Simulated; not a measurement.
A run of the program is set up as follows.

File input.yaml:

```yaml
crystal:
  lattice:
    - [-1.5765401831, 1.5765401831, 2.7119384313]
    - [1.5765401831, -1.5765401831, 2.7119384313]
    - [1.5765401831, 1.5765401831, -2.7119384313]
  atoms:
    - { symbol: Sb, position: [0.0, 0.0, 0.0] }
hamiltonian:
  xc: pbesol
  pseudopotentials: { kind: paw }
kpoints:
  mp_grid: { grid: [12, 12, 12] }
scf:
  occupations: { method: fermi_dirac, width: 0.05 }
output:
  forces: true
  stress: true
  eigenvalues: true
relax:
  f_tol: 0.01
  max_steps: 40
  cell: { stress_tol: 0.05, p_target: 30.0 }
```

Potentials or basis: built-in PAW.

Launch:

```console
$ dft run input.yaml --threads 2 --pin off --max-ram 5632MiB --backend cpu --events-out ev --progress --plain --runs-dir out
```

(1) Estimate the relaxed volume.

(2) Estimate the band gap on the k mesh.

Answers

(1) 20.42 Å³/atom.

(2) none (metal or under the smearing width).

Caveat: the volume moved by over 15 %; the PAW data sets come from PBE, with cores solved anew for the run's functional, which leaves a small shift of forces and pressure.

Timing: the PBEsol cell relaxation behind this took 13 s of wall time on 2 threads of AMD EPYC 7R43 (Zen 3), with a peak memory of 0.43 GiB. The host was shared, and the program was a development build.
